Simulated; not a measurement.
A plane-wave DFT run (scalar-relativistic PAW potentials unless the input names others): input and command.

```yaml
crystal:
  lattice:
    - [-2.7584383, 2.7584383, 2.7584383]
    - [2.7584383, -2.7584383, 2.7584383]
    - [2.7584383, 2.7584383, -2.7584383]
  atoms:
    - { symbol: Rb, position: [0.0, 0.0, 0.0] }
basis:
  ecutwfc: 420
kpoints:
  mp_grid: { grid: [10, 10, 10] }
hamiltonian:
  xc: pbesol
  hubbard: { sites: [{ species: Rb, l: p, u_eff: 20.0 }] }
scf:
  occupations: { method: gaussian, width: 0.1 }
  max_iter: 60
output:
  forces: true
  eigenvalues: true
  stress: true
```

```bash
dft run input.yaml --threads 1 --pin off --max-ram 1331MiB --backend cpu --events-out ev --progress --plain --runs-dir out
```

Abridged log:
```
Basis set: ecut = 420 eV, 1601 PW (Γ), exchange–correlation on 64×64×64 points (8 copies of the dense FFT grid, shifted against one another)
Bands: 9, of which v1, the nominal top of the filled ones, is band 5 counted from 1 (4 counted from 0)
Symmetry: 48 space group operations
k-points: 47 of 1000
SCF iter   1: F=—  HF=-3213.957195 eV  |F-HF|=—  |Δ(HF+E_count)|=         —  Δρ=4.98e-3  dr2=2.56e-2  ethr=2.99e-4  ⟨swp⟩=1.0  Hψ=4436  notcnv=0
SCF iter   2: F=—  HF=-3213.969424 eV  |F-HF|=—  |Δ(HF+E_count)|=   1.22e-2  Δρ=2.70e-3  dr2=8.33e-3  ethr=2.85e-4  ⟨swp⟩=1.8  Hψ=555  notcnv=0
SCF iter   3: F=—  HF=-3213.977018 eV  |F-HF|=—  |Δ(HF+E_count)|=   7.59e-3  Δρ=6.66e-4  dr2=4.70e-4  ethr=9.26e-5  ⟨swp⟩=2.3  Hψ=636  notcnv=0
SCF iter   4: F=—  HF=-3213.977909 eV  |F-HF|=—  |Δ(HF+E_count)|=   8.92e-4  Δρ=1.68e-4  dr2=3.15e-5  ethr=5.23e-6  ⟨swp⟩=2.4  Hψ=566  notcnv=0
SCF iter   5: F=—  HF=-3213.977949 eV  |F-HF|=—  |Δ(HF+E_count)|=   3.93e-5  Δρ=4.25e-5  dr2=4.37e-6  ethr=3.50e-7  ⟨swp⟩=1.6  Hψ=450  notcnv=0
SCF iter   6: F=—  HF=-3213.977952 eV  |F-HF|=—  |Δ(HF+E_count)|=   3.21e-6  Δρ=1.27e-5  dr2=3.61e-7  ethr=4.86e-8  ⟨swp⟩=2.5  Hψ=592  notcnv=0
SCF iter   7: F=-3213.977952 eV  HF=-3213.977952 eV  |F-HF|=1.30e-8  |Δ(HF+E_count)|=   5.39e-9  Δρ=3.35e-6  dr2=1.01e-8  ethr=1.11e-9  ⟨swp⟩=7.5  Hψ=2619  notcnv=0
SCF 1 converged in 7 iterations: F = -3213.977952 eV  dr2 = 1.01e-8
SCF converged after 7 iterations
Free energy (F): -3213.977952 eV
Harris-Foulkes:  -3213.977952 eV  (|F-HF|=1.30e-8)
Internal energy: -3213.971975 eV  (E = F + TS)
E sigma→0 (E₀):  -3213.974964 eV
Entropy (-TS):   -0.005976 eV (-5.976 meV/atom)
Fermi energy:    3.943644 eV
--- Forces (eV/Å), atoms counted from 1 ---
  atom   1  Rb     0.00000000     0.00000000     0.00000000
--- Stress (GPa, compression-positive) ---
        4.210435       0.000000       0.000000
        0.000000       4.210435       0.000000
        0.000000       0.000000       4.210435
  P = ⅓ Tr σ = 4.2104 GPa (42.104 kbar)
Occupation matrices written to <dir>
```

Question: What should be changed?

Answer: The fault is an enormous or negative U (hamiltonian.hubbard: not typed → {"sites": [{"species": "Rb", "l": "p", "u_eff": 20.0}]}, the first being the value of the sound run). Setting it back cures it. The run converged all the same, with an energy at zero smearing 3.0 eV/atom above the reference's (the Hamiltonian itself differs), pressure 4.21 GPa, largest force 0.000 eV/Å, no gap on the mesh, so convergence alone doesn't show that an input is right. A reference run from the same start on usual settings converged with pressure 0.09 GPa, largest force 0.000 eV/Å, no gap on the mesh.

Cost: of two timed runs behind this, the shorter took 4.8 s of wall time and the longer 5.7 s, on one thread (processor not recorded). Of these: PBEsol single point, 4.8 s. The program was a development build.
